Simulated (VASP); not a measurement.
ZrCu, 2 atoms in the cell. The structure is cubic, space group Pm-3m (No. 221). The conventional cell has a = 3.253 Å, b = 3.253 Å, c = 3.253 Å, α = 90.00°, β = 90.00°, γ = 90.00°. Zr (site symmetry m-3m) is surrounded by 8 Cu at 2.82 Å. Cu (site symmetry m-3m) is surrounded by 8 Zr at 2.82 Å. The cell comes from a database or a generator and needn't be the stable form of this composition.

```yaml
Program: VASP 6.6.1
Task: single point
Functional: PBE
Potentials_or_basis: VASP PAW PBE potentials, release 64 (Zr_sv, Cu)
Cutoff: 520 eV
k_mesh: 8 × 8 × 8
Occupations: fermi-dirac, width 0.05 eV
Spin: no spin polarisation
Further_INCAR_settings: ALGO = Normal; EDIFF = 1e-07; NBANDS = 18
```

Potentials or basis: VASP PAW PBE potentials, release 64 (Zr_sv, Cu).

The run is started by

```sh
$ cat potpaw_PBE.64/Zr_sv/POTCAR potpaw_PBE.64/Cu/POTCAR > POTCAR
$ mpirun -np 1 vasp_std > vasp.out
```

Hardware: 1 thread of AMD EPYC 7R43 64-Core Processor (Zen 3), with other jobs on the host.

Task: Estimate the wall time of this run.

Result: Wall time 48 s on 1 thread of AMD EPYC 7R43 64-Core Processor (Zen 3) (shared host), peak memory 0.11 GiB. Counts: scf iterations 18, k points 35.
